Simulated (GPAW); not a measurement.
# PtS2 (P-3m1) in GPAW: further runs

The runs below take PtS2 through relaxation of cell and atoms, with PBE, BLYP+D3(BJ), BLYP+D4.

Everything below comes from runs of GPAW 26.7.0. Logs are shortened: lines on timing, memory, paths and dates and some standing lists are left out, and cuts for length are marked. The log counts tension as positive stress, the text compression.

## (1) The crystal as given

The structure is trigonal, space group P-3m1 (No. 164). The conventional cell has a = 3.543 Å, b = 3.543 Å, c = 5.039 Å, α = 90.00°, β = 90.00°, γ = 120.00°. Pt (site symmetry -3m) has 6 S at 2.34 Å as nearest neighbours. Around S (site symmetry 3m) lie 3 Pt at 2.34 Å.

## (2) Relaxation of cell and atoms, PBE

run.py

```python
from ase.filters import FrechetCellFilter
from ase.io import read, write
from ase.optimize import FIRE
from gpaw import GPAW, PW

atoms = read('POSCAR')

calc = GPAW(mode=PW(600),
            xc='PBE',
            kpts={'size': (9, 9, 5), 'gamma': True},
            occupations={'name': 'fermi-dirac', 'width': 0.05},
            nbands=26,
            convergence={'density': 1e-05, 'forces': 0.0001},
            maxiter=150,
            txt='gpaw.txt')
atoms.calc = calc
opt = FIRE(FrechetCellFilter(atoms), trajectory='relax.traj', logfile='-')
done = opt.run(fmax=0.05, steps=40)
calc.write('gs.gpw')
write('result.traj', atoms)
print('Converged:', done)
print('Cell:', atoms.cell.cellpar().round(4))
print('Volume:', round(atoms.get_volume(), 4))
print(atoms.get_scaled_positions().round(5))
```

POSCAR

```
PtS2
1.0
    3.5432000000      0.0000000000      0.0000000000
   -1.7716000000      3.0685012107      0.0000000000
    0.0000000000      0.0000000000      5.0388000000
Pt S
1 2
Direct
    0.0000000000      0.0000000000      0.0000000000
    0.6666666667      0.3333333333      0.7730000000
    0.3333333333      0.6666666667      0.2270000000
```

Potentials or basis: GPAW PAW data sets (gpaw-data 1.2.1), pw.

Run with:

```sh
$ OMP_NUM_THREADS=1 python run.py
```

gpaw.txt:

```text
__  _  _
 | _ |_)|_||  |
 |__||  | ||/\| - 26.7.0

Input parameters:
  mode=PW(ecut=600.0),
  convergence={'density': 1e-05, 'forces': 0.0001},
  kpts=MonkhorstPack(size=(9, 9, 5), gamma=True),
  maxiter=150,
  nbands=26,
  occupations=Occupations(name='fermi-dirac', width=0.05),
  xc=XC(name='PBE')

Diagonalizing LCAO Hamiltonian
Converting LCAO to pw mode

            S

         S

       Pt

Atoms  # Å, Bohr magnetons
|   | symbol |         x |        y |        z |    initial magnetic moments |
|---|--------|-----------|----------|----------|-----------------------------|
| 0 |     Pt |  0.000000 | 0.000000 | 0.000000 | ( 0.0000,  0.0000,  0.0000) |
| 1 |      S |  1.771600 | 1.022834 | 3.894992 | ( 0.0000,  0.0000,  0.0000) |
| 2 |      S | -0.000000 | 2.045667 | 1.143808 | ( 0.0000,  0.0000,  0.0000) |

Unit cell  # Å
| periodic |         x |        y |        z |  lengths |     angles |
|----------|-----------|----------|----------|----------|------------|
|      yes |  3.543200 | 0.000000 | 0.000000 | 3.543200 |  90.000000 |
|      yes | -1.771600 | 3.068501 | 0.000000 | 3.543200 |  90.000000 |
|      yes |  0.000000 | 0.000000 | 5.038800 | 5.038800 | 120.000000 |

Number of symmetries: 12
Symmetry operations  # r_c * U_cc + t_c -> r_c
|    | kind |            matrix            |
|----|------|------------------------------|
|  0 |  σ   |  1, 1, 0,  0,-1, 0,  0, 0, 1 |
|  1 |  S6  |  1, 1, 0, -1, 0, 0,  0, 0,-1 |
|  2 |  E   |  1, 0, 0,  0, 1, 0,  0, 0, 1 |
|  3 |  C2  |  1, 0, 0, -1,-1, 0,  0, 0,-1 |
|  4 |  C2  |  0, 1, 0,  1, 0, 0,  0, 0,-1 |
|  5 |  C3  |  0, 1, 0, -1,-1, 0,  0, 0, 1 |
|  6 |  S6  |  0,-1, 0,  1, 1, 0,  0, 0,-1 |
|  7 |  σ   |  0,-1, 0, -1, 0, 0,  0, 0, 1 |
|  8 |  σ   | -1, 0, 0,  1, 1, 0,  0, 0, 1 |
|  9 |  i   | -1, 0, 0,  0,-1, 0,  0, 0,-1 |
| 10 |  C3  | -1,-1, 0,  1, 0, 0,  0, 0, 1 |
| 11 |  C2  | -1,-1, 0,  0, 1, 0,  0, 0,-1 |
[... 2184 lines left out ...]
Gap: 0.791 eV
Transition (v -> c):
  (s=0, k=0, n=13, [0.00, 0.00, 0.00]) -> (s=0, k=26, n=14, [0.33, 0.33, 0.00])
Direct/indirect transitions are different
Direct gap: 0.966 eV
Transition at: (s=0, k=12, n=13, [0.22, 0.00, -0.20])

Stress tensor  # eV/Ang^3
|        x |         y |         z |
|----------|-----------|-----------|
| 0.004616 |  0.000000 |  0.000000 |
| 0.000000 |  0.004616 | -0.000000 |
| 0.000000 | -0.000000 | -0.004295 |

Forces  # eV/Ang
|       x |       y |        z |
|---------|---------|----------|
| 0.00000 | 0.00000 |  0.00000 |  # Pt   0
| 0.00000 | 0.00000 |  0.11404 |  # S    1
| 0.00000 | 0.00000 | -0.11404 |  # S    2

Interpolating wave functions to new cell

            S

         S

       Pt

Atoms  # Å, Bohr magnetons
|   | symbol |         x |        y |         z |    initial magnetic moments |
|---|--------|-----------|----------|-----------|-----------------------------|
| 0 |     Pt | -0.000000 | 0.000000 | -0.000000 | ( 0.0000,  0.0000,  0.0000) |
| 1 |      S |  1.802191 | 1.040495 |  3.924455 | ( 0.0000,  0.0000,  0.0000) |
| 2 |      S | -0.000000 | 2.080991 |  1.211131 | ( 0.0000,  0.0000,  0.0000) |
[... 199 lines left out ...]
|         10 |         4.803 |     2.000 |
|         11 |         5.606 |     2.000 |
[... 8 lines left out ...]
|         20 |        18.637 |     0.000 |
|         21 |        19.083 |     0.000 |
|        ... |               |           |
|         25 |        19.925 |     0.000 |

Gap: 0.816 eV
Transition (v -> c):
  (s=0, k=0, n=13, [0.00, 0.00, 0.00]) -> (s=0, k=26, n=14, [0.33, 0.33, 0.00])
Direct/indirect transitions are different
Direct gap: 0.972 eV
Transition at: (s=0, k=12, n=13, [0.22, 0.00, -0.20])

Stress tensor  # eV/Ang^3
|        x |        y |         z |
|----------|----------|-----------|
| 0.000812 | 0.000000 |  0.000000 |
| 0.000000 | 0.000812 |  0.000000 |
| 0.000000 | 0.000000 | -0.007323 |

Forces  # eV/Ang
|       x |        y |        z |
|---------|----------|----------|
| 0.00000 |  0.00000 |  0.00000 |  # Pt   0
| 0.00000 |  0.00000 |  0.04418 |  # S    1
[... 65 lines left out ...]
| 11 |  C2  | -1,-1, 0,  0, 1, 0,  0, 0,-1 |
[... 1527 lines left out ...]
species:
  Pt:
    name:    Platinum
    Z:       78.0
    valence: 16
    core:    62
    charge:  0.0  # [|e|]
    compensation charges:
      type: gauss
      rc: 0.41  # [Å]
      lmax: 2
    cutoffs:
      filter: 2.26  # [Å]
      core: 2.26  # [Å]
    projectors
    | kind |    occ | energy [eV] | rcut [Å] |
    |------|--------|-------------|----------|
    |   6s |  1.000 |      -5.628 |    1.307 |
   
[... cut ...]
irect/indirect transitions are different
Direct gap: 1.059 eV
Transition at: (s=0, k=12, n=13, [0.22, 0.00, -0.20])

Stress tensor  # eV/Ang^3
|         x |         y |         z |
|-----------|-----------|-----------|
| -0.000126 |  0.000000 |  0.000000 |
|  0.000000 | -0.000126 | -0.000000 |
|  0.000000 | -0.000000 | -0.005561 |

Forces  # eV/Ang
|        x |        y |        z |
|----------|----------|----------|
|  0.00000 |  0.00000 |  0.00000 |  # Pt   0
|  0.00000 |  0.00000 |  0.02968 |  # S    1
| -0.00000 | -0.00000 | -0.02968 |  # S    2

Interpolating wave functions to new cell
[... 463 lines left out ...]
|         10 |         4.300 |     2.000 |
|         11 |         5.099 |     2.000 |
[... 8 lines left out ...]
|         20 |        17.313 |     0.000 |
|         21 |        18.453 |     0.000 |
|        ... |               |           |
|         25 |        19.587 |     0.000 |

Gap: 1.059 eV
Transition (v -> c):
  (s=0, k=12, n=13, [0.22, 0.00, -0.20]) -> (s=0, k=11, n=14, [0.22, 0.00, -0.40])
Direct/indirect transitions are different
Direct gap: 1.098 eV
Transition at: (s=0, k=12, n=13, [0.22, 0.00, -0.20])

Stress tensor  # eV/Ang^3
|         x |        y |         z |
|-----------|----------|-----------|
|  0.001160 | 0.000000 |  0.000000 |
| -0.000000 | 0.001160 |  0.000000 |
|  0.000000 | 0.000000 | -0.003729 |

Forces  # eV/Ang
|        x |        y |        z |
|----------|----------|----------|
|  0.00000 | -0.00000 |  0.00000 |  # Pt   0
|  0.00000 | -0.00000 |  0.04995 |  # S    1
| -0.00000 | -0.00000 | -0.04995 |  # S    2

Interpolating wave functions to new cell

            S

         S

       Pt
[... 207 lines left out ...]
|         10 |         4.212 |     2.000 |
|         11 |         5.005 |     2.000 |
[... 8 lines left out ...]
|         20 |        17.055 |     0.000 |
|         21 |        18.336 |     0.000 |
|        ... |               |           |
|         25 |        19.539 |     0.000 |

Gap: 1.087 eV
Transition (v -> c):
  (s=0, k=12, n=13, [0.22, 0.00, -0.20]) -> (s=0, k=11, n=14, [0.22, 0.00, -0.40])
Direct/indirect transitions are different
Direct gap: 1.125 eV
Transition at: (s=0, k=12, n=13, [0.22, 0.00, -0.20])

Stress tensor  # eV/Ang^3
|        x |        y |         z |
|----------|----------|-----------|
| 0.000277 | 0.000000 |  0.000000 |
| 0.000000 | 0.000277 |  0.000000 |
| 0.000000 | 0.000000 | -0.004029 |

Forces  # eV/Ang
|        x |        y |        z |
|----------|----------|----------|
| -0.00000 |  0.00000 |  0.00000 |  # Pt   0
|  0.00000 |  0.00000 |  0.02863 |  # S    1
|  0.00000 | -0.00000 | -0.02863 |  # S    2

Interpolating wave functions to new cell

            S

         S

       Pt
[... 472 lines left out ...]
Gap: 1.159 eV
Transition (v -> c):
  (s=0, k=12, n=13, [0.22, 0.00, -0.20]) -> (s=0, k=11, n=14, [0.22, 0.00, -0.40])
Direct/indirect transitions are different
Direct gap: 1.195 eV
Transition at: (s=0, k=12, n=13, [0.22, 0.00, -0.20])

Stress tensor  # eV/Ang^3
|         x |         y |         z |
|-----------|-----------|-----------|
| -0.000235 |  0.000000 |  0.000000 |
|  0.000000 | -0.000235 | -0.000000 |
|  0.000000 | -0.000000 | -0.003362 |

Forces  # eV/Ang
|        x |       y |        z |
|----------|---------|----------|
|  0.00000 | 0.00000 |  0.00000 |  # Pt   0
| -0.00000 | 0.00000 |  0.01179 |  # S    1
| -0.00000 | 0.00000 | -0.01179 |  # S    2

Interpolating wave functions to new cell

            S

         S

       Pt

Atoms  # Å, Bohr magnetons
|   | symbol |         x |        y |         z |    initial magnetic moments |
|---|--------|-----------|----------|-----------|-----------------------------|
| 0 |     Pt | -0.000000 | 0.000000 | -0.000000 | ( 0.0000,  0.0000,  0.0000) |
| 1 |      S |  1.792868 | 1.035113 |  4.438967 | ( 0.0000,  0.0000,  0.0000) |
| 2 |      S | -0.000000 | 2.070225 |  1.225693 | ( 0.0000,  0.0000,  0.0000) |
[... 223 lines left out ...]
Stress tensor  # eV/Ang^3
|        x |         y |         z |
|----------|-----------|-----------|
| 0.001121 |  0.000000 |  0.000000 |
| 0.000000 |  0.001121 | -0.000000 |
| 0.000000 | -0.000000 | -0.001543 |

Forces  # eV/Ang
|       x |        y |        z |
|---------|----------|----------|
| 0.00000 |  0.00000 |  0.00000 |  # Pt   0
| 0.00000 | -0.00000 |  0.03920 |  # S    1
| 0.00000 |  0.00000 | -0.03920 |  # S    2

# Writing to gs.gpw (mode='')
```

It took 24 min on 1 thread of Arm Neoverse V2, shared host; peak memory 0.47 GiB.

Results:

```
Free energy                            : -15.6948 eV
Relaxed volume                         : 21.03 Å³/atom
Relaxed cell                           : a = 3.586 Å, b = 3.586 Å, c = 5.665 Å, α = 90.00°, β = 90.00°, γ = 120.00°
Space group after relaxing (to 0.05 Å) : P-3m1 (No. 164)
Energy gained by relaxing              : 65.8 meV/atom
Ionic steps                            : 40
Pressure after relaxing                : 0.0 GPa
Largest force after relaxing           : 0.039 eV/Å
Band gap on the k mesh                 : 1.20 eV, indirect (least direct gap 1.24 eV)
```

Forces on the atoms (eV/Å):
```
Pt   0.000  0.000  0.000
S    0.000  0.000  0.039
S    0.000  0.000 -0.039
```

The path:
```
step  energy change (eV)  largest force (eV/Å)  pressure (GPa)  volume (Å³)
   1              0.0000                1.2918           11.75        54.78
   2             -0.0751                0.9040            8.34        55.52
   3             -0.1475                0.2920            3.11        56.82
   4             -0.1512                0.3324           -2.03        58.36
   5             -0.1522                0.3160           -1.90        58.32
   6             -0.1541                0.2841           -1.64        58.26
   7             -0.1565                0.2381           -1.27        58.16
   8             -0.1587                0.1803           -0.80        58.04
   9             -0.1605                0.1140           -0.26        57.91
  10             -0.1614                0.0442            0.30        57.78
  11             -0.1615                0.0199            0.83        57.68
  12             -0.1615                0.0189            0.82        57.68
  13             -0.1616                0.0170            0.80        57.69
  14             -0.1616                0.0141            0.78        57.70
  15             -0.1617                0.0104            0.75        57.72
  16             -0.1619                0.0060            0.71        57.73
  17             -0.1620                0.0008            0.67        57.75
  18             -0.1622                0.0050            0.62        57.78
  19             -0.1624                0.0120            0.57        57.81
  20             -0.1626                0.0200            0.50        57.84
  21             -0.1629                0.0291            0.43        57.88
  22             -0.1632                0.0391            0.35        57.93
  23             -0.1636                0.0492            0.26        57.99
  24             -0.1640                0.0588            0.19        58.05
  25             -0.1645                0.0666            0.12        58.12
  26             -0.1651                0.0715            0.08        58.19
  27             -0.1659                0.0721            0.07        58.26
  28             -0.1668                0.0674            0.11        58.34
  29             -0.1680                0.0569            0.19        58.43
  30             -0.1693                0.0420            0.29        58.53
  31             -0.1708                0.0265            0.40        58.66
  32             -0.1726                0.0161            0.47        58.84
  33             -0.1748                0.0168            0.44        59.09
  34             -0.1772                0.0297            0.31        59.42
  35             -0.1800                0.0467            0.14        59.83
  36             -0.1831                0.0499            0.08        60.28
  37             -0.1865                0.0286            0.19        60.77
  38             -0.1900                0.0019            0.33        61.35
  39             -0.1937                0.0118            0.20        62.12
  40             -0.1973                0.0392           -0.04        63.08
```

Final structure:
```cif
data_structure
_symmetry_space_group_name_H-M 'P 1'
_symmetry_Int_Tables_number 1
_cell_length_a 3.5857
_cell_length_b 3.5857
_cell_length_c 5.6647
_cell_angle_alpha 90.000
_cell_angle_beta 90.000
_cell_angle_gamma 120.000
_cell_volume 63.08
loop_
_atom_site_label
_atom_site_type_symbol
_atom_site_fract_x
_atom_site_fract_y
_atom_site_fract_z
_atom_site_occupancy
Pt1 Pt 0.00000 0.00000 0.00000 1
S1 S 0.66667 0.33333 0.78362 1
S2 S 0.33333 0.66667 0.21638 1
```

Caveat: the real-space grid changes only in steps as the cell moves; the volume moved by over 15 % at a fixed basis, so the end points are rough; spin-orbit coupling is left out, which moves the levels of the heavy elements; an odd mesh through Γ misses points on the zone boundary, where band edges often lie; this functional lacks dispersion, which binds the layers, so the pressure and a relaxed spacing across them are unreliable, and here the layers came unbound; the volume moved by +15 % from the deposited cell, more than functionals usually miss. Zero-point motion and thermal expansion aren't in these numbers.

(Continued in part 2 of 2.)
